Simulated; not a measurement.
Something may be wrong with this calculation of In2Au.

input.yaml

```yaml
crystal:
  lattice:
    - [0.0, 3.251, 3.251]
    - [3.251, 0.0, 3.251]
    - [3.251, 3.251, 0.0]
  atoms:
    - { symbol: Au, position: [0.0, 0.0, 0.0] }
    - { symbol: In, position: [0.75, 0.75, 0.75] }
    - { symbol: In, position: [0.25, 0.25, 0.25] }
hamiltonian:
  xc: pbe
  pseudopotentials: { kind: paw }
kpoints:
  mp_grid: { grid: [7, 7, 7] }
scf:
  occupations: { method: fermi_dirac, width: 0.05 }
  max_iter: 80
output:
  forces: true
  stress: true
  eigenvalues: true
relax:
  f_tol: 0.01
  max_steps: 40
  cell: { stress_tol: 0.05 }
basis:
  ecutrho_ratio: 0
```

Potentials or basis: built-in PAW.

The run is started by

```bash
$ dft run input.yaml --threads 2 --pin off --max-ram 5632MiB --backend cpu --events-out ev --progress --plain --runs-dir out
```

Output:

```text
Error: invalid value for `basis.ecutrho_ratio`: must be in [1, 1024]; got 0
```

**Question.** Diagnose the run.

**Answer.** The input was rejected before any iteration. The input holds a flaw that was put in on purpose: a density cutoff under the waves' (basis.ecutrho_ratio = 0).

The PBE cell relaxation behind this (3 atoms in its input) lasted 0.12 s of wall time on 2 threads of Intel Xeon Platinum 8259CL (Skylake/Cascade Lake), with a peak memory of 0.093 GiB. The host was shared, and the program was a development build.
